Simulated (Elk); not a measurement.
Ga: interstitial charge against volume per atom

Results calculated with Elk 11.2.3 patched, not measured. All-electron APW+lo DFT of a crystal at fixed atoms; charges and moments inside the muffin-tin spheres and between them, moments signed along the start.

Cell of the first row (space group Cmce, No. 64):
```
Ga
1.0
      2.2093    -3.7444     0.0000
      2.2093     3.7444     0.0000
      0.0000     0.0000     4.4245
Ga
4
Direct
  0.15250 0.84750 0.07850
  0.65250 0.34750 0.42150
  0.84750 0.15250 0.92150
  0.34750 0.65250 0.57850
```

Settings of every row: method all-electron APW+lo; functional PBE; relativity scalar; k mesh 9x9x7; filling fermi-dirac; smearing width 0.0272 eV; radius times cutoff 8; density cutoff 16 1/bohr; wave l max 10; potential l max 7; inner l max 3; radial mesh scale 2; empty states per atom 8; radial step 4; loop limit 120; point nuclei yes; added local orbitals none.

Atom:
| element | start moment (sign of the seed field) | sphere radius (Å) |
| --- | --- | --- |
| Ga | 0 | 1.1166 |
| Ga | 0 | 1.1166 |
| Ga | 0 | 1.1166 |
| Ga | 0 | 1.1166 |

| row | volume per atom (Å³) | interstitial charge (electrons) |
| --- | --- | --- |
| 1 | 18.301 | 7.6634 |
| 2 | 18.69 | 7.7140 |
| 3 | 19.08 | 7.7613 |
| 4 | 19.274 | 7.7837 |
| 5 | 19.469 | 7.8053 |
| 6 | 19.664 | 7.8261 |
| 7 | 19.858 | 7.8461 |
| 8 | 20.248 | ? |
| 9 | 20.637 | 7.9191 |

Question: what interstitial charge should row 8 give?

Worked fit of interstitial charge. Take t = volume per atom − 19, in Å³. The shown rows have t = -0.699, -0.31, 0.08, 0.274, 0.469, 0.664, 0.858, 1.637. Least squares give interstitial charge = 7.75174 + 0.119003 × t − 0.010277 × t² electrons; a straight line predicts inner rows, each left out in turn, worse (root mean square 0.0043 against 0.00016 electrons). The rows lie off it by -0.0001, 0.0001, 0.0001, 0.0001, 0.0000, -0.0001, -0.0002, 0.0001. The withheld row has t = 1.248, so the fit gives 7.75174 + 0.119003 × (1.248) − 0.010277 × (1.248)² = 7.8842 electrons.

The calculation gave 7.8839 electrons. The fit lies 0.0003 electrons (0.12 % of the column's range) above it; its largest miss of a shown row is 0.0002 electrons.

Run times: 9 timed runs behind this (inputs of 4 atoms) needed 4 to 7.4 min of wall time each (median 4.8 min), on one thread of various Arm Neoverse and Intel Xeon processors. Launch command: `OMP_NUM_THREADS=1 elk`. The hosts were shared with other jobs.
